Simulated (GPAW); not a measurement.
# NaAlO3 (Pm-3m) in GPAW: further runs

The runs below take NaAlO3 through relaxation of cell and atoms, with PBEsol.

All numbers are computed with GPAW 26.7.0; they aren't measurements. Logs are shortened: lines on timing, memory, paths and dates and some standing lists are left out, and cuts for length are marked. The log counts tension as positive stress, the text compression.

## (1) The crystal as given

It takes space group Pm-3m (No. 221, cubic). Conventional cell: a = 3.754 Å, b = 3.754 Å, c = 3.754 Å, α = 90.00°, β = 90.00°, γ = 90.00°. Al (site symmetry m-3m) is surrounded by 6 O at 1.88 Å. Na (site symmetry m-3m) has 12 O at 2.65 Å as nearest neighbours. Around O (site symmetry 4/mmm) lie 2 Al at 1.88 Å.

The cell comes from a database or a generator and needn't be the stable form of this composition.

## (2) Relaxation of cell and atoms, PBEsol, target pressure 20 GPa, at which the enthalpy is minimised

run.py reads:

```python
from ase import Atoms
from ase.filters import FrechetCellFilter
from ase.io import write
from ase.optimize import BFGS
from ase.units import GPa
from gpaw import GPAW, PW, setup_paths

setup_paths.insert(0, '.')

atoms = Atoms(['Al', 'Na', 'O', 'O', 'O'],
              cell=[[3.75438, 0.0, 0.0],
                    [0.0, 3.75438, 0.0],
                    [0.0, 0.0, 3.75438]],
              scaled_positions=[[0.5, 0.5, 0.5],
                                [0.0, 0.0, 0.0],
                                [0.0, 0.5, 0.5],
                                [0.5, 0.0, 0.5],
                                [0.5, 0.5, 0.0]],
              pbc=True)

calc = GPAW(mode=PW(800),
            xc='PBEsol',
            kpts={'size': (7, 7, 7), 'gamma': True},
            occupations={'name': 'fermi-dirac', 'width': 0.05},
            nbands=27,
            convergence={'density': 1e-05, 'forces': 0.0001},
            maxiter=150,
            txt='gpaw.txt')
atoms.calc = calc
opt = BFGS(FrechetCellFilter(atoms, scalar_pressure=20 * GPa), trajectory='relax.traj', logfile='-')
done = opt.run(fmax=0.02, steps=60)
calc.write('gs.gpw')
write('result.traj', atoms)
print('Converged:', done)
print('Cell:', atoms.cell.cellpar().round(4))
print('Volume:', round(atoms.get_volume(), 4))
print(atoms.get_scaled_positions().round(5))
```

Potentials or basis: PAW data sets generated in the run's folder for this functional, pw.

Run with:

```
gpaw-setup -f PBEsol Al Na O
OMP_NUM_THREADS=1 python run.py
```

gpaw.txt:

```text
__  _  _
 | _ |_)|_||  |
 |__||  | ||/\| - 26.7.0

Input parameters:
  mode=PW(ecut=800.0),
  convergence={'density': 1e-05, 'forces': 0.0001},
  kpts=MonkhorstPack(size=(7, 7, 7), gamma=True),
  maxiter=150,
  nbands=27,
  occupations=Occupations(name='fermi-dirac', width=0.05),
  xc=XC(name='PBEsol')

Diagonalizing LCAO Hamiltonian
Converting LCAO to pw mode
   .--------.
  /|        |
 * |        |
 | |        |
 |O|  Al    |
 | .-O------.
 |/   O    /
 Na-------*

Atoms  # Å, Bohr magnetons
|   | symbol |        x |        y |        z |    initial magnetic moments |
|---|--------|----------|----------|----------|-----------------------------|
| 0 |     Al | 1.877190 | 1.877190 | 1.877190 | ( 0.0000,  0.0000,  0.0000) |
| 1 |     Na | 0.000000 | 0.000000 | 0.000000 | ( 0.0000,  0.0000,  0.0000) |
| 2 |      O | 0.000000 | 1.877190 | 1.877190 | ( 0.0000,  0.0000,  0.0000) |
| 3 |      O | 1.877190 | 0.000000 | 1.877190 | ( 0.0000,  0.0000,  0.0000) |
| 4 |      O | 1.877190 | 1.877190 | 0.000000 | ( 0.0000,  0.0000,  0.0000) |

Unit cell  # Å
| periodic |        x |        y |        z |  lengths |    angles |
|----------|----------|----------|----------|----------|-----------|
|      yes | 3.754380 | 0.000000 | 0.000000 | 3.754380 | 90.000000 |
|      yes | 0.000000 | 3.754380 | 0.000000 | 3.754380 | 90.000000 |
|      yes | 0.000000 | 0.000000 | 3.754380 | 3.754380 | 90.000000 |

Number of symmetries: 48
Symmetry operations  # r_c * U_cc + t_c -> r_c
|    | kind |            matrix            |
|----|------|------------------------------|
|  0 |  E   |  1, 0, 0,  0, 1, 0,  0, 0, 1 |
|  1 |  σ   |  1, 0, 0,  0, 1, 0,  0, 0,-1 |
|  2 |  σ   |  1, 0, 0,  0, 0, 1,  0, 1, 0 |
|  3 |  C4  |  1, 0, 0,  0, 0, 1,  0,-1, 0 |
|  4 |  C4  |  1, 0, 0,  0, 0,-1,  0, 1, 0 |
|  5 |  σ   |  1, 0, 0,  0, 0,-1,  0,-1, 0 |
|  6 |  σ   |  1, 0, 0,  0,-1, 0,  0, 0, 1 |
|  7 |  C2  |  1, 0, 0,  0,-1, 0,  0, 0,-1 |
|  8 |  σ   |  0, 1, 0,  1, 0, 0,  0, 0, 1 |
|  9 |  C2  |  0, 1, 0,  1, 0, 0,  0, 0,-1 |
| 10 |  C3  |  0, 1, 0,  0, 0, 1,  1, 0, 0 |
| 11 |  S6  |  0, 1, 0,  0, 0, 1, -1, 0, 0 |
| 12 |  S6  |  0, 1, 0,  0, 0,-1,  1, 0, 0 |
| 13 |  C3  |  0, 1, 0,  0, 0,-1, -1, 0, 0 |
[... 250 lines left out ...]
Stress tensor  # eV/Ang^3
|        x |        y |        z |
|----------|----------|----------|
| 0.026002 | 0.000000 | 0.000000 |
| 0.000000 | 0.026002 | 0.000000 |
| 0.000000 | 0.000000 | 0.026002 |

Forces  # eV/Ang
|       x |       y |       z |
|---------|---------|---------|
| 0.00000 | 0.00000 | 0.00000 |  # Al   0
| 0.00000 | 0.00000 | 0.00000 |  # Na   1
| 0.00000 | 0.00000 | 0.00000 |  # O    2
| 0.00000 | 0.00000 | 0.00000 |  # O    3
| 0.00000 | 0.00000 | 0.00000 |  # O    4

Interpolating wave functions to new cell

        O    Al
            O
             O
       Na

Atoms  # Å, Bohr magnetons
|   | symbol |         x |         y |        z |    initial magnetic moments |
|---|--------|-----------|-----------|----------|-----------------------------|
| 0 |     Al |  1.868647 |  1.868647 | 1.868647 | ( 0.0000,  0.0000,  0.0000) |
| 1 |     Na |  0.000000 |  0.000000 | 0.000000 | ( 0.0000,  0.0000,  0.0000) |
| 2 |      O | -0.000000 |  1.868647 | 1.868647 | ( 0.0000,  0.0000,  0.0000) |
| 3 |      O |  1.868647 | -0.000000 | 1.868647 | ( 0.0000,  0.0000,  0.0000) |
| 4 |      O |  1.868647 |  1.868647 | 0.000000 | ( 0.0000,  0.0000,  0.0000) |

Unit cell  # Å
| periodic |         x |         y |        z |  lengths |    angles |
|----------|-----------|-----------|----------|----------|-----------|
|      yes |  3.737295 | -0.000000 | 0.000000 | 3.737295 | 90.000000 |
|      yes | -0.000000 |  3.737295 | 0.000000 | 3.737295 | 90.000000 |
|      yes |  0.000000 |  0.000000 | 3.737295 | 3.737295 | 90.000000 |

Number of symmetries: 48
Symmetry operations  # r_c * U_cc + t_c -> r_c
|    | kind |            matrix            |
|----|------|------------------------------|
|  0 |  E   |  1, 0, 0,  0, 1, 0,  0, 0, 1 |
|  1 |  σ   |  1, 0, 0,  0, 1, 0,  0, 0,-1 |
|  2 |  σ   |  1, 0, 0,  0, 0, 1,  0, 1, 0 |
|  3 |  C4  |  1, 0, 0,  0, 0, 1,  0,-1, 0 |
|  4 |  C4  |  1, 0, 0,  0, 0,-1,  0, 1, 0 |
|  5 |  σ   |  1, 0, 0,  0, 0,-1,  0,-1, 0 |
|  6 |  σ   |  1, 0, 0,  0,-1, 0,  0, 0, 1 |
|  7 |  C2  |  1, 0, 0,  0,-1, 0,  0, 0,-1 |
|  8 |  σ   |  0, 1, 0,  1, 0, 0,  0, 0, 1 |
|  9 |  C2  |  0, 1, 0,  1, 0, 0,  0, 0,-1 |
| 10 |  C3  |  0, 1, 0,  0, 0, 1,  1, 0, 0 |
| 11 |  S6  |  0, 1, 0,  0, 0, 1, -1, 0, 0 |
| 12 |  S6  |  0, 1, 0,  0, 0,-1,  1, 0, 0 |
| 13 |  C3  |  0, 1, 0,  0, 0,-1, -1, 0, 0 |
[... 266 lines left out ...]
        O    Al
            O
             O
       Na

Atoms  # Å, Bohr magnetons
|   | symbol |         x |         y |         z |    initial magnetic moments |
|---|--------|-----------|-----------|-----------|-----------------------------|
| 0 |     Al |  1.795377 |  1.795377 |  1.795377 | ( 0.0000,  0.0000,  0.0000) |
| 1 |     Na | -0.000000 | -0.000000 |  0.000000 | ( 0.0000,  0.0000,  0.0000) |
| 2 |      O | -0.000000 |  1.795377 |  1.795377 | ( 0.0000,  0.0000,  0.0000) |
| 3 |      O |  1.795377 | -0.000000 |  1.795377 | ( 0.0000,  0.0000,  0.0000) |
| 4 |      O |  1.795377 |  1.795377 | -0.000000 | ( 0.0000,  0.0000,  0.0000) |

Unit cell  # Å
| periodic |         x |         y |        z |  lengths |    angles |
|----------|-----------|-----------|----------|----------|-----------|
|      yes |  3.590753 | -0.000000 | 0.000000 | 3.590753 | 90.000000 |
|      yes | -0.000000 |  3.590753 | 0.000000 | 3.590753 | 90.000000 |
|      yes | -0.000000 |  0.000000 | 3.590753 | 3.590753 | 90.000000 |

Number of symmetries: 48
Symmetry operations  # r_c * U_cc + t_c -> r_c
|    | kind |            matrix            |
|----|------|------------------------------|
|  0 |  E   |  1, 0, 0,  0, 1, 0,  0, 0, 1 |
|  1 |  σ   |  1, 0, 0,  0, 1, 0,  0, 0,-1 |
|  2 |  σ   |  1, 0, 0,  0, 0, 1,  0, 1, 0 |
|  3 |  C4  |  1, 0, 0,  0, 0, 1,  0,-1, 0 |
|  4 |  C4  |  1, 0, 0,  0, 0,-1,  0, 1, 0 |
|  5 |  σ   |  1, 0, 0,  0, 0,-1,  0,-1, 0 |
|  6 |  σ   |  1, 0, 0,  0,-1, 0,  0, 0, 1 |
|  7 |  C2  |  1, 0, 0,  0,-1, 0,  0, 0,-1 |
|  8 |  σ   |  0, 1, 0,  1, 0, 0,  0, 0, 1 |
|  9 |  C2  |  0, 1, 0,  1, 0, 0,  0, 0,-1 |
| 10 |  C3  |  0, 1, 0,  0, 0, 1,  1, 0, 0 |
| 11 |  S6  |  0, 1, 0,  0, 0, 1, -1, 0, 0 |
| 12 |  S6  |  0, 1, 0,  0, 0,-1,  1, 0, 0 |
| 13 |  C3  |  0, 1, 0,  0, 0,-1, -1, 0, 0 |
[... 242 lines left out ...]
|         21 |        17.499 |     0.000 |
|         22 |        21.483 |     0.000 |
|        ... |               |           |
|         26 |        27.589 |     0.000 |

No gap
No difference between direct/indirect transitions

Stress tensor  # eV/Ang^3
|         x |         y |         z |
|-----------|-----------|-----------|
| -0.111228 | -0.000000 |  0.000000 |
| -0.000000 | -0.111228 |  0.000000 |
|  0.000000 |  0.000000 | -0.111228 |

Forces  # eV/Ang
|        x |        y |        z |
|----------|----------|----------|
|  0.00000 | -0.00000 |  0.00000 |  # Al   0
|  0.00000 |  0.00000 | -0.00000 |  # Na   1
| -0.00000 |  0.00000 |  0.00000 |  # O    2
|  0.00000 |  0.00000 |  0.00000 |  # O    3
|  0.00000 | -0.00000 |  0.00000 |  # O    4

Interpolating wave functions to new cell

        O    Al
            O
             O
       Na

Atoms  # Å, Bohr magnetons
|   | symbol |         x |         y |         z |    initial magnetic moments |
|---|--------|-----------|-----------|-----------|-----------------------------|
| 0 |     Al |  1.788619 |  1.788619 |  1.788619 | ( 0.0000,  0.0000,  0.0000) |
| 1 |     Na | -0.000000 | -0.000000 |  0.000000 | ( 0.0000,  0.0000,  0.0000) |
| 2 |      O | -0.000000 |  1.788619 |  1.788619 | ( 0.0000,  0.0000,  0.0000) |
| 3 |      O |  1.788619 | -0.000000 |  1.788619 | ( 0.0000,  0.0000,  0.0000) |
| 4 |      O |  1.788619 |  1.788619 | -0.000000 | ( 0.0000,  0.0000,  0.0000) |

Unit cell  # Å
| periodic |         x |         y |         z |  lengths |    angles |
|----------|-----------|-----------|-----------|----------|-----------|
|      yes |  3.577238 | -0.000000 | -0.000000 | 3.577238 | 90.000000 |
|      yes | -0.000000 |  3.577238 | -0.000000 | 3.577238 | 90.000000 |
|      yes | -0.000000 | -0.000000 |  3.577238 | 3.577238 | 90.000000 |

Number of symmetries: 48
Symmetry operations  # r_c * U_cc + t_c -> r_c
|    | kind |            matrix            |
|----|------|------------------------------|
|  0 |  E   |  1, 0, 0,  0, 1, 0,  0, 0, 1 |
|  1 |  σ   |  1, 0, 0,  0, 1, 0,  0, 0,-1 |
|  2 |  σ   |  1, 0, 0,  0, 0, 1,  0, 1, 0 |
|  3 |  C4  |  1, 0, 0,  0, 0, 1,  0,-1, 0 |
|  4 |  C4  |  1, 0, 0,  0, 0,-1,  0, 1, 0 |
|  5 |  σ   |  1, 0, 0,  0, 0,-1,  0,-1, 0 |
|  6 |  σ   |  1, 0, 0,  0,-1, 0,  0, 0, 1 |
|  7 |  C2  |  1, 0, 0,  0,-1, 0,  0, 0,-1 |
|  8 |  σ   |  0, 1, 0,  1, 0, 0,  0, 0, 1 |
|  9 |  C2  |  0, 1, 0,  1, 0, 0,  0, 0,-1 |
| 10 |  C3  |  0, 1, 0,  0, 0, 1,  1, 0, 0 |
| 11 |  S6  |  0, 1, 0,  0, 0, 1, -1, 0, 0 |
| 12 |  S6  |  0, 1, 0,  0, 0,-1,  1, 0, 0 |
| 13 |  C3  |  0, 1, 0,  0, 0,-1, -1, 0, 0 |
[... 240 lines left out ...]
|         21 |        17.644 |     0.000 |
|         22 |        21.742 |     0.000 |
|        ... |               |           |
|         26 |        27.925 |     0.000 |

No gap
No difference between direct/indirect transitions

Stress tensor  # eV/Ang^3
|         x |         y |         z |
|-----------|-----------|-----------|
| -0.126574 | -0.000000 |  0.000000 |
| -0.000000 | -0.126574 |  0.000000 |
|  0.000000 |  0.000000 | -0.126574 |

Forces  # eV/Ang
|        x |        y |       z |
|----------|----------|---------|
|  0.00000 |  0.00000 | 0.00000 |  # Al   0
|  0.00000 |  0.00000 | 0.00000 |  # Na   1
| -0.00000 |  0.00000 | 0.00000 |  # O    2
| -0.00000 |  0.00000 | 0.00000 |  # O    3
|  0.00000 | -0.00000 | 0.00000 |  # O    4

# Writing to gs.gpw (mode='')
```

Run time: 84 s. Hardware: 1 thread of Arm Neoverse V1, shared host; peak memory 0.25 GiB.

Results:

* Free energy: -29.8896 eV
* Relaxed volume: 9.16 Å³/atom
* Relaxed cell: a = 3.577 Å, b = 3.577 Å, c = 3.577 Å, α = 90.00°, β = 90.00°, γ = 90.00°
* Space group after relaxing (to 0.05 Å): Pm-3m (No. 221)
* Energy change on relaxing (the enthalpy is what falls): +59.5 meV/atom
* Ionic steps: 4
* Pressure after relaxing: 20.3 GPa
* Band gap on the k mesh: none (metal or under the smearing width)

The path:
| step | energy change (eV) | largest force (eV/Å) | pressure (GPa) | volume (Å³) |
| --- | --- | --- | --- | --- |
| 1 | 0.0000 | 0.0000 | -4.17 | 52.92 |
| 2 | -0.0145 | 0.0000 | -2.44 | 52.20 |
| 3 | 0.2352 | 0.0000 | 17.82 | 46.30 |
| 4 | 0.2975 | 0.0000 | 20.28 | 45.78 |

Final structure:
```cif
data_structure
_symmetry_space_group_name_H-M 'P 1'
_symmetry_Int_Tables_number 1
_cell_length_a 3.5772
_cell_length_b 3.5772
_cell_length_c 3.5772
_cell_angle_alpha 90.000
_cell_angle_beta 90.000
_cell_angle_gamma 90.000
_cell_volume 45.78
loop_
_atom_site_label
_atom_site_type_symbol
_atom_site_fract_x
_atom_site_fract_y
_atom_site_fract_z
_atom_site_occupancy
Al1 Al 0.50000 0.50000 0.50000 1
Na1 Na 0.00000 0.00000 0.00000 1
O1 O 0.00000 0.50000 0.50000 1
O2 O 0.50000 0.00000 0.50000 1
O3 O 0.50000 0.50000 0.00000 1
```

Caveat: the real-space grid changes only in steps as the cell moves.

[end of part 1 of 2]
